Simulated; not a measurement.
## HfRh₃: strain energy, fitted

HfRh₃, Pm-3m, a = 3.895 Å. The structure is a COD entry; whether it is the stable form wasn't checked. The program: PBEsol, PAW, 420 eV, Γ-centred 14×14×14 mesh on 4 atoms, Gaussian smearing 0.10 eV; no spin polarisation. Series: strain along c alone, the other axes held, atoms fixed by symmetry; x is the strain in per cent. y is the free energy over the unstrained cell, V0 = 14.769 Å³/atom.

```
x (%) y (meV/atom)
 -4.5             ?
 -3.0         16.13
 -1.5          3.93
  0.0          0.00
  1.5          3.64
  3.0         14.16
  4.5         30.89
```

Question: Fit y = c2 x² + c3 x³ to the other rows, turn c2 into a modulus, and predict the missing energy.

Answer: Least squares on the rows shown. y = 1.6847 x² − 0.035569 x³. In eV per unit strain² c2 is 16.85; this is C33 with relaxed ions (E = ½ C33 V0 ε²): 2 × 16.85 × 160.2 / (14.769) = 365 GPa. At x = -4.5 the fit asked for gives 37.36 meV/atom. The run gave 37.23 meV/atom, so the fit is 0.13 meV/atom too high, a small miss on the scale of the series.

Spin–orbit coupling is left out, which can shift energies with elements as heavy as these.

Cost: 7 runs of about 4.6 core-minutes in all, on Arm Neoverse V1 (shared hosts).